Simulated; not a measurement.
# In: the effect of functional

Crystal: In.

```
CELL_PARAMETERS angstrom
1.66964 0.96397 8.20746
-1.66964 0.96397 8.20746
0.00000 -1.92793 8.20746
ATOMIC_POSITIONS crystal
In 0.22199 0.22199 0.22199
In 0.77801 0.77801 0.77801
In 0.00000 0.00000 0.00000
```

This isn't the form of In at room conditions, which is tetragonal.

Alike in all runs:

- Program: an electronic-structure code
- Task: band structure
- Potentials or basis: all-electron LAPW, scalar-relativistic
- Cutoff: 154 eV (chosen from the basis error)
- Basis error allowed: 0.002 eV/atom
- k mesh: 9 × 9 × 9
- Occupations: fermi-dirac, width 0.05 eV
- Spin: no spin polarisation

Problem. One run gave: pressure -2.7 GPa; largest force 0.03 eV/Å. Which functional did it use?
A. PBEsol
B. r2SCAN
C. LDA

Solution. C.

```tsv
functional	pressure (GPa)	largest force (eV/Å)
PBEsol	-1.1	0.02
LDA	-2.7	0.03
r2SCAN	0.0	0.01
```

Wall time of the runs with 3 atoms in the input: LDA band structure, 18 s; PBEsol band structure, 18 s; r2SCAN band structure, 22 s. They ran on 2 threads of Arm Neoverse V1. Each time covers all that its run computed. The hosts were shared with other jobs. The program was a development build.
